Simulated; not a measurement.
# Notes on NbInO4

```
CELL_PARAMETERS angstrom
5.13657 0.00000 0.00000
0.00000 5.76257 0.00000
-0.09522 0.00000 4.82758
ATOMIC_POSITIONS crystal
In 0.25000 0.31750 0.50000
In 0.75000 0.68250 0.50000
Nb 0.25000 0.82210 0.00000
Nb 0.75000 0.17790 0.00000
O 0.90100 0.38200 0.26000
O 0.59900 0.38200 0.74000
O 0.09900 0.61800 0.74000
O 0.40100 0.61800 0.26000
O 0.43800 0.10200 0.21700
O 0.06200 0.10200 0.78300
O 0.56200 0.89800 0.78300
O 0.93800 0.89800 0.21700
```

Method: r2SCAN, with U = 2.53 eV and J = 0.78 eV on Nb d (all-electron-ortho-atomic projectors), no spin polarisation; PAW, plane waves to 500 eV, 5×5×5 Γ-centred mesh, fermi-dirac occupations (width 0.1 eV), atoms fixed.

(1) Metal or insulator? Give the gap.

(2) What do density and ELF say about some of the short contacts?

(3) Is the cell too large or too small?

(4) Which element gives electrons and which takes them?

(5) Which orbitals make up the band edges?

(6) Where is the largest force?

Origin: a database entry at a rescaled volume. Caveats: a Hubbard term without moments, so a magnetic state may lie lower.

Results:

(1) The gap is 4.01 eV, indirect (the least direct gap found is 4.10 eV). A semilocal functional usually gives too small a gap.

(2) Nb–O at 1.88 Å: least valence density 1.14 e/Å³ and ELF 0.30 there. In–O at 2.10 Å: least valence density 0.57 e/Å³ and ELF 0.16 there. Both are smooth PAW fields, read partly inside the augmentation spheres.

(3) The pressure is 3.4 GPa (compression positive), so with the atoms held at these fractions the cell would first expand.

(4) Bader charges in e: Nb +2.94, In +2.05, O -1.27 to -1.22. In the mean Nb gives up most and O takes most.

(5) Within 0.7 eV of the edges, the states project mainly on O p (95 %) below the gap and on Nb d (68 %) and O p (14 %) above it.

(6) The largest is on In1 (and as large on other atoms): 0.16 eV/Å, components (0.00, 0.16, 0.00). It makes 126° with the line to a nearest neighbour, O9 at 2.10 Å.

Time and hardware: the run behind this (12 atoms in its input) took 3.6 min (wall time) on one thread (processor not recorded). The program was a development build.
